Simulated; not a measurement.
Input and command of a calculation (plane waves; scalar-relativistic PAW potentials unless the input names others):

```yaml
crystal:
  lattice:
    - [0.0, 2.2742384928, 2.2742384928]
    - [2.2742384928, 0.0, 2.2742384928]
    - [2.2742384928, 2.2742384928, 0.0]
  atoms:
    - { symbol: Ga, position: [0.0, 0.0, 0.0] }
    - { symbol: "N", position: [0.651065785, 0.651065785, 0.7090201064] }
basis:
  ecutwfc: 420
kpoints:
  mp_grid: { grid: [10, 10, 10] }
hamiltonian:
  xc: pbe
  hubbard: { sites: [{ species: "N", l: f, u_eff: 4.0 }] }
scf:
  occupations: { method: gaussian, width: 0.05 }
  max_iter: 100
output:
  forces: true
  eigenvalues: true
  stress: true
```

```bash
dft run input.yaml --threads 2 --pin off --max-ram 5120MiB --backend cpu --events-out ev --progress --plain --runs-dir out
```

Will this input run?

The program refuses it, because of a U on a shell that isn't there (hamiltonian.hubbard: not typed → {"sites": [{"species": "N", "l": "f", "u_eff": 4.0}]}). Without that key it is accepted.

Abridged log:
```
Error: inconsistent input (hamiltonian.hubbard.sites[].l, hamiltonian.hubbard.sites[].shell): the file of N doesn't list 4f, and it can't be added: PBE doesn't bind the shell 4f of the free atom, whose level lies at +1.14 eV. Type an atom or ion with it (hamiltonian.pseudopotentials.projection_atoms), take another file or name another shell
```